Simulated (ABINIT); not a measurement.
# TaIn2Se2 in ABINIT: work function with PBE

Aim: the work function of TaIn2Se2 with PBE.

Program: ABINIT 10.8.3 (patched build). These are calculated values, not measurements. Logs are shortened: lines on timing, memory, paths and dates and some standing lists are left out, and cuts for length are marked. The log counts tension as positive stress, the text compression.

## (1) Starting point

The cell holds a slab with vacuum, 5 atoms: a = 3.441 Å, b = 3.441 Å, c = 24.348 Å, α = 90.00°, β = 90.00°, γ = 120.00°.

## (2) Work function, PBE

Contents of run.abi:

```
# Pseudopotentials
pp_dirpath "./"
pseudos "In.GGA_PBE-JTH.xml, Se.GGA_PBE-JTH.xml, Ta.GGA_PBE-JTH.xml"

# Structure
acell 3.4409792069 3.4409792069 24.34789598 Angstrom
rprim
     1.0000000000     0.0000000000     0.0000000000
    -0.5000000000     0.8660254038     0.0000000000
     0.0000000000     0.0000000000     1.0000000000
ntypat 3
znucl 49 34 73
natom 5
typat 1 2 3 2 1
xred
     0.3333333300     0.6666666600     0.3080348300
     0.3333333300     0.6666666600     0.4320148478
     0.6666666700     0.3333333400     0.5000000000
     0.3333333300     0.6666666600     0.5679851522
     0.3333333300     0.6666666600     0.6919651700
chkprim 0
chksymtnons 0
tolsym 1.0e-6

# Plane-wave basis
ecut 22.0
pawecutdg 44.0
pawxcdev 0

# k points
kptopt 1
ngkpt 9 9 1
nshiftk 1
shiftk 0.0 0.0 0.0

# Exchange and correlation
ixc 11

# Bands and occupations
nband 31
occopt 3
tsmear 0.05 eV

# SCF cycle
nstep 120
tolvrs 1.0e-9

# Output
iomode 3
prtwf 0
prteig 0
prtebands 0
enunit 1
prtvol 2
prtden 1
prtvha 1
prtvclmb 1
prtpot 1
```

Potentials or basis: JTH PAW PBE v2.0.

Launch:

```sh
$ mpirun --bind-to none -np 4 abinit run.abi > log 2>&1
```

run.abo:

```text
.Version 10.8.3 of ABINIT
 Symmetries : space group P-6 m 2 (#187); Bravais hP (primitive hexag.)
================================================================================
 Values of the parameters that define the memory need of the present run
     intxc =       0    ionmov =       0      iscf =      17    lmnmax =      18
     lnmax =       6     mgfft =     200  mpssoang =       3    mqgrid =   13739
     natom =       5  nloc_mem =       2    nspden =       1   nspinor =       1
    nsppol =       1      nsym =      12    n1xccc =       1    ntypat =       3
    occopt =       3   xclevel =       2
       mpw =        8346          nfft =      180000          nkpt =          12
Pmy_natom=         2
 PAW method is used; the additional fine FFT grid is defined by:
   mgfftf=       288    nfftf =    460800
================================================================================
================================================================================

--------------------------------------------------------------------------------
------------- Echo of variables that govern the present computation ------------
--------------------------------------------------------------------------------
 -outvars: echo values of preprocessed input variables --------
            acell      6.5025083060E+00  6.5025083060E+00  4.6010855144E+01 Bohr
              amu      1.14820000E+02  7.89600000E+01  1.80947900E+02
          chkprim           0
      chksymtnons           0
             ecut      2.20000000E+01 Hartree
           enunit           1
              ixc          11
         kptrlatt        9    0    0      0    9    0      0    0    1
          kptrlen      5.85225748E+01
            natom           5
            nband          31
            ngfft          30      30     200
          ngfftdg          40      40     288
             nkpt          12
            nstep         120
             nsym          12
           ntypat           3
           occopt           3
        pawecutdg      4.40000000E+01 Hartree
         pawxcdev           0
        prtebands           0
           prteig           0
           prtpot           1
         prtvclmb           1
           prtvha           1
           prtvol           2
            prtwf           0
            rprim      1.0000000000E+00  0.0000000000E+00  0.0000000000E+00
                      -5.0000000000E-01  8.6602540380E-01  0.0000000000E+00
                       0.0000000000E+00  0.0000000000E+00  1.0000000000E+00
          spgroup         187
           tolsym      1.00000000E-06
           tolvrs      1.00000000E-09
           tsmear      1.83746611E-03 Hartree
            typat      1  2  3  2  1
           useylm           1
           xangst     -8.6024483268E-09  1.9866502764E+00  7.4999999991E+00
                      -8.6024483268E-09  1.9866502764E+00  1.0518652576E+01
                       1.7204895948E+00  9.9332514067E-01  1.2173947990E+01
[... 325 lines left out ...]
  -5.76859   -5.23972   -5.00255   -4.18593   -3.74012   -3.40492   -2.80522   -2.12256
  -0.72070   -0.49471   -0.08193    1.56422    1.64464    2.04132    2.74759
 kpt#  12, nband= 31, wtk=  0.02469, kpt=  0.3333  0.3333  0.0000 (reduced coord)
 -68.42095  -35.00941  -34.98089  -34.86646  -14.79796  -14.79795  -14.79794  -14.79793
 -14.77075  -14.77010  -14.71410  -14.71409  -14.71392  -14.71392  -13.12749  -12.95187
  -5.38351   -5.38262   -4.82515   -4.57912   -3.80576   -3.65641   -2.13364   -1.61563
  -0.32748   -0.22320   -0.16328   -0.06005    0.38451    1.73908    2.81775
 Total charge density [el/Bohr^3]
)     Maximum=    3.6511E+00  at reduced coord.    0.3250    0.6750    0.6910
)Next maximum=    3.6511E+00  at reduced coord.    0.3250    0.6750    0.3090
)     Minimum=   -1.4548E-02  at reduced coord.    0.3250    0.6750    0.4340
)Next minimum=   -1.4548E-02  at reduced coord.    0.3250    0.6750    0.5660
   Integrated=    5.1000E+01

--- !EnergyTerms
iteration_state     : {dtset: 1, }
comment             : Components of total free energy in Hartree
kinetic             :  4.07321095962204E+01
hartree             :  4.96406548852676E+02
xc                  : -3.58691283796562E+01
Ewald energy        :  3.10243603865174E+02
psp_core            :  5.76931372253971E+00
local_psp           : -1.02432100223961E+03
PAW spherical_terms :  1.27489462226866E+01
internal            : -1.94289608359966E+02
'-kT*entropy'       : -4.49445487418308E-04
total_energy        : -1.94290057805453E+02
total_energy_eV     : -5.28690180669816E+03
...

--- !EnergyTermsDC
iteration_state     : {dtset: 1, }
comment             : '"Double-counting" decomposition of free energy'
band_energy         : -2.80758758278917E+01
Ewald energy        :  3.10243603865174E+02
psp_core            :  5.76931372253971E+00
xc_dc               : -5.11716926479893E+02
PAW spherical_terms :  2.94902587288714E+01
internal            : -1.94289625991200E+02
'-kT*entropy'       : -4.49445487418308E-04
total_energy_dc     : -1.94290075436687E+02
total_energy_dc_eV  : -5.28690228646848E+03
...

--- !EnergyTermsWithPAWCore
iteration_state     : {dtset: 1, }
comment             : 'Components of total free energy, including PAW core contributions'
Total energy        : -3.22286293633073E+04
Total energy DC     : -3.22286293809386E+04
Total energy (eV)   : -8.76985681783521E+05
Total energy DC (eV): -8.76985682263291E+05
...

 Cartesian components of stress tensor (hartree/bohr^3)
  sigma(1 1)=  2.05373470E-06  sigma(3 2)=  0.00000000E+00
  sigma(2 2)=  2.05373458E-06  sigma(3 1)=  0.00000000E+00
  sigma(3 3)=  7.50311633E-06  sigma(2 1)=  0.00000000E+00

-Cartesian components of stress tensor (GPa)         [Pressure= -1.1387E-01 GPa]
- sigma(1 1)=  6.04229609E-02  sigma(3 2)=  0.00000000E+00
- sigma(2 2)=  6.04229573E-02  sigma(3 1)=  0.00000000E+00
- sigma(3 3)=  2.20749304E-01  sigma(2 1)=  0.00000000E+00

== END DATASET(S) ==============================================================
================================================================================

 -outvars: echo values of variables after computation  --------
            acell      6.5025083060E+00  6.5025083060E+00  4.6010855144E+01 Bohr
           etotal     -1.9429007544E+02
            fcart     -1.8220105880E-28 -1.2431998131E-28  3.3819093959E-03
                       1.4907359356E-28 -1.2431998131E-28 -9.3459895842E-03
                       1.4907359356E-28 -1.2431998131E-28 -0.0000000000E+00
                       1.4907359356E-28 -1.2431998131E-28  9.3459895842E-03
                      -2.6501972189E-28  4.9727992525E-28 -3.3819093959E-03
            rprim      1.0000000000E+00  0.0000000000E+00  0.0000000000E+00
                      -5.0000000000E-01  8.6602540380E-01  0.0000000000E+00
                       0.0000000000E+00  0.0000000000E+00  1.0000000000E+00
           strten      2.0537346989E-06  2.0537345758E-06  7.5031163315E-06
                       0.0000000000E+00  0.0000000000E+00  0.0000000000E+00
           xangst     -8.6024483268E-09  1.9866502764E+00  7.4999999991E+00
                      -8.6024483268E-09  1.9866502764E+00  1.0518652576E+01
                       1.7204895948E+00  9.9332514067E-01  1.2173947990E+01
                      -8.6024483268E-09  1.9866502764E+00  1.3829243404E+01
                      -8.6024483268E-09  1.9866502764E+00  1.6847895981E+01
             xred      3.3333333167E-01  6.6666666833E-01  3.0803483000E-01
                       3.3333333167E-01  6.6666666833E-01  4.3201484780E-01
                       6.6666666500E-01  3.3333333500E-01  5.0000000000E-01
                       3.3333333167E-01  6.6666666833E-01  5.6798515220E-01
                       3.3333333167E-01  6.6666666833E-01  6.9196517000E-01
 Calculation completed.
```

Run time: 98 s. Hardware: 4 MPI ranks of Arm Neoverse V2, shared host; peak memory 0.96 GiB.

Results:

| Item | Value |
| --- | --- |
| Free energy | -5286.9023 eV |
| Largest force | 0.481 eV/Å |
| Band gap on the k mesh | none (metal or under the smearing width) |
| Valence electrons inside the program's atomic spheres | In 11.05; Se 4.03; Ta 10.56 |
| Work function | 3.44 eV |

Forces in eV/Å, atoms in the order of the input:
```
In   0.000  0.000  0.174
Se   0.000  0.000 -0.481
Ta   0.000  0.000  0.000
Se   0.000  0.000  0.481
In   0.000  0.000 -0.174
```

Levels at points of the mesh, in eV from the Fermi level:
| k point | band 23 | band 24 | band 25 | band 26 | band 27 | band 28 |
| --- | --- | --- | --- | --- | --- | --- |
| (0.00, 0.00, 0.00) | -1.38 | -1.38 | -0.84 | 0.92 | 1.26 | 2.79 |

Spin-orbit coupling is left out, which matters for the levels of Ta.
